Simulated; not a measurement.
# TlI: how the free axis answers a strain

TlI, Cmcm, a = 4.544 Å, b = 12.434 Å, c = 4.921 Å. The structure is a COD entry; whether it is the stable form wasn't checked. The program: LDA, PAW, 420 eV, Γ-centred 6×4×6 mesh on 8 atoms, Gaussian smearing 0.02 eV; no spin polarisation. Series: biaxial strain in the a-b plane, c and atoms relaxed; x is the strain in per cent. y is the change of c in per cent of 4.921 Å.

```tsv
x (%)	y (%)
-2.0	2.50
-1.0	?
0.0	0.00
1.0	-1.24
2.0	-2.34
```

**Question.** Fit y = c1 x + c2 x² to the other rows, say what c1 measures, and predict the missing y.

**Answer.** Least squares on the rows shown. y = −1.215 x + 0.01865 x². With no stress along c, c1 = −(C13 + C23)/C33 = -1.215. At x = -1.0 the fit asked for gives 1.23 %. The run gave 1.17 %, so the fit is 0.06 % too high, 1.2 % of the span of the series, against an rms of 0.03 % on the fitted rows. With a term in x³ added, a fit to the same known rows (none to spare) predicts 1.28 %, further off still.

Spin–orbit coupling is left out, which can shift energies with elements as heavy as these.

Run times: 9 of the runs behind this (inputs of 8 atoms) needed 41 s to 4.1 min of wall time each (median 3.3 min), on one thread of Arm Neoverse V2. Of these: LDA single point, 41 s; LDA cell relaxation (4 runs), 3.3 to 4.1 min each. This isn't a like-for-like benchmark. The hosts were shared, and the program was a development build.
